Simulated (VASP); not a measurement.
# Ti (P6_3/mmc) in VASP: a series of runs, part 2 of 2

VASP 6.6.1. The steps go on from the part before.

### 6 Single point, PBE

INCAR reads:

```
ALGO     = Normal         # electronic algorithm
EDIFF    = 1E-7           # SCF threshold, eV
ENCUT    = 200            # plane-wave cutoff, eV
GGA      = PE             # functional
ISIF     = 2              # what is computed and relaxed
ISMEAR   = 0              # smearing method
LASPH    = True           # aspherical terms in the spheres
LCHARG   = False          # write CHGCAR
LREAL    = False          # projectors in reciprocal space
LWAVE    = False          # write WAVECAR
NELM     = 60             # most SCF steps
PREC     = Accurate       # precision mode
SIGMA    = 0.1            # smearing width, eV
```

KPOINTS reads:

```
k-points
0
Gamma
  12 12 6
```

POSCAR reads:

```
Ti
1.0
    2.9500000000      0.0000000000      0.0000000000
   -1.4750000000      2.5547749400      0.0000000000
    0.0000000000      0.0000000000      4.6800000000
Ti
2
Direct
    0.3333333300      0.6666666700      0.2500000000
    0.6666666700      0.3333333300      0.7500000000
```

Potentials or basis: VASP PAW PBE potentials, release 64 (Ti_sv).

Launch:

```bash
$ cat potpaw_PBE.64/Ti_sv/POTCAR > POTCAR
$ mpirun -np 1 vasp_std > vasp.out
```

OUTCAR:

```text
EDIFF = 1E-7
   ENCUT = 200
   GGA = PE
   ISIF = 2
   ISMEAR = 0
   LASPH = True
   LREAL = False
   NELM = 60
   PREC = Accurate

 ion  position               nearest neighbor table
   1  0.333  0.667  0.250-   2 2.89   2 2.89   2 2.89   2 2.89   2 2.89   2 2.89
   2  0.667  0.333  0.750-   1 2.89   1 2.89   1 2.89   1 2.89   1 2.89   1 2.89

  LATTYP: Found a hexagonal cell.
 ALAT       =     2.9500000000
 C/A-ratio  =     1.5864406780

  Lattice vectors:

 A1 = (   2.9500000000,   0.0000000000,   0.0000000000)
 A2 = (  -1.4750000000,   2.5547749400,   0.0000000000)
 A3 = (   0.0000000000,   0.0000000000,   4.6800000000)

Analysis of symmetry for initial positions (statically):
=====================================================================
 Subroutine PRICEL returns:
 Original cell was already a primitive cell.

 Routine SETGRP: Setting up the symmetry group for a
 hexagonal supercell.

 Subroutine GETGRP returns: Found 24 space group operations
 (whereof 12 operations were pure point group operations)
 out of a pool of 24 trial point group operations.

The static configuration has the point symmetry D_3d.
 The point group associated with its full space group is D_6h.

Analysis of symmetry for dynamics (positions and initial velocities):
=====================================================================
 Subroutine PRICEL returns:
 Original cell was already a primitive cell.

 Routine SETGRP: Setting up the symmetry group for a
 hexagonal supercell.

 Subroutine GETGRP returns: Found 24 space group operations
 (whereof 12 operations were pure point group operations)
 out of a pool of 24 trial point group operations.

The dynamic configuration has the point symmetry D_3d.
 The point group associated with its full space group is D_6h.

 Subroutine INISYM returns: Found 24 space group operations
 (whereof 12 operations are pure point group operations),
 and found     1 'primitive' translations

[... 116 lines left out ...]
  Fermi-wavevector in a.u.,A,eV,Ry     =   1.439920  2.721055 28.209912  2.073370
  Thomas-Fermi vector in A             =   2.558722
   LORBIT       =      0    0 simple, 1 ext, 2 COOP (PROOUT), +10 PAW based schemes
   GGA     = PE    functional components
   LHFCALC =     F    Hartree Fock is set to
   AEXX    =    0.0000 exact exchange contribution
   IVDW    =     0    specifies the selected vdW correction
   LEPSILON=     F    determine dielectric tensor
   LRPA    =     F    only Hartree local field effects (RPA)
 non-spin polarized calculation
 Gauss-broadening in eV      SIGMA  =   0.10
  energy-cutoff  :      200.00
  volume of cell :       35.27
 maximum number of plane-waves:       240
 NGX is ok and might be reduce to    14
   NGX =  7   NGY =  7   NGZ = 11

 number of electron      23.9999932 magnetization

 Free energy of the ion-electron system (eV)
  ---------------------------------------------------
  ext. energy  EPLUGINS =         0.00000000
  ---------------------------------------------------
  free energy    TOTEN  =       -15.38705264 eV

  energy without entropy =      -15.37627136  energy(sigma->0) =      -15.38166200

 E-fermi :   8.2374     XC(G=0): -11.4235

 val. band max:        8.2338941355   @ k =   0.1667   0.0000   0.1667
 cond. band min:       8.2568526064   @ k =   0.2500   0.2500   0.3333
 fundamental gap:      0.0229584709
 Fermi energy:         8.2373856185

 k-point     1 :       0.0000    0.0000    0.0000
  band No.  band energies     occupation
      1     -48.9073      2.00000
      2     -48.7686      2.00000
      3     -25.4677      2.00000
      4     -24.8616      2.00000
      5     -24.8616      2.00000
      6     -24.8160      2.00000
[... 433 lines left out ...]
      3     -25.3120      2.00000
      4     -25.1578      2.00000
      5     -25.1101      2.00000
      6     -24.9598      2.00000
[... 8 lines left out ...]
     15       9.2061      0.00000
     16      10.7612      0.00000

 [... further k-points ...]

------------------------ aborting loop because EDIFF is reached ----------------------------------------

  FORCE on cell =-STRESS in cart. coord.  units (eV):
  Direction    XX          YY          ZZ          XY          YZ          ZX
  --------------------------------------------------------------------------------------
  -------------------------------------------------------------------------------------
  Total       -9.3732373     -9.3732373     -9.7196952      0.0000000      0.0000000      0.0000000
  in kB     -425.7745287   -425.7745283   -441.5122046      0.0000000      0.0000000      0.0000000
  external PRESSURE =    -431.0204205 kB  Pullay stress =       0.0000000 kB

 VOLUME and BASIS-vectors are now :
 -----------------------------------------------------------------------------
  energy-cutoff  :      200.00
  volume of cell :       35.27
      direct lattice vectors                 reciprocal lattice vectors
     2.950000000  0.000000000  0.000000000     0.338983051  0.195711956  0.000000000
    -1.475000000  2.554774940  0.000000000     0.000000000  0.391423911  0.000000000
     0.000000000  0.000000000  4.680000000     0.000000000  0.000000000  0.213675214

 POSITION                                       TOTAL-FORCE (eV/Angst)
 -----------------------------------------------------------------------------------
     -0.00000      1.70318      1.17000         0.000000     -0.000000      0.000000
      1.47500      0.85159      3.51000        -0.000000      0.000000      0.000000
 -----------------------------------------------------------------------------------
    total drift:                               -0.000009      0.000005     -0.000000

  FREE ENERGIE OF THE ION-ELECTRON SYSTEM (eV)
  ---------------------------------------------------
  free  energy   TOTEN  =       -15.3870526380 eV

  energy  without entropy=      -15.3762713586  energy(sigma->0) =      -15.38166200
```

stdout:

```text
POSCAR found type information on POSCAR Ti
 POSCAR found :  1 types and       2 ions
 scaLAPACK will be used
 LDA part: xc-table for (Slater+PW92), standard interpolation
 POSCAR, INCAR and KPOINTS ok, starting setup
 FFT: planning ... GRIDC
 FFT: planning ... GRID_SOFT
 FFT: planning ... GRID
 WAVECAR not read
 entering main loop
```

Run time: 8 s. Hardware: 1 thread of AMD EPYC 9R45 (Zen 5), shared host; peak memory 0.09 GiB.

The run converged, but a check on its numbers failed (symmetry, net force, bounds or a known fault of this set-up), so they aren't taken as properties of the crystal.

Caveat: the cutoff lies under the usual one of these potentials, so the numbers hold a large basis-set error; the pressure on the cell as given is tens of GPa.

### 7 Overview

| k mesh | gap on the mesh (eV) | pressure (GPa) |
| --- | --- | --- |
| 12 × 12 × 6 | none | -1.8 |
| 15 × 15 × 8 | none | -1.8 |
| 18 × 18 × 10 | none | -1.8 |
| 21 × 21 × 12 | none | -1.8 |

Alike in all rows: task single point; level PBE; potentials or basis VASP PAW PBE potentials, release 64 (Ti_sv); no spin polarisation; cell as given; cutoff (eV) 520; smearing gaussian 0.1 eV.

Every run on the cell as given and a fine mesh finds a metal.

Absolute energies hang on the potentials; compare differences alone.
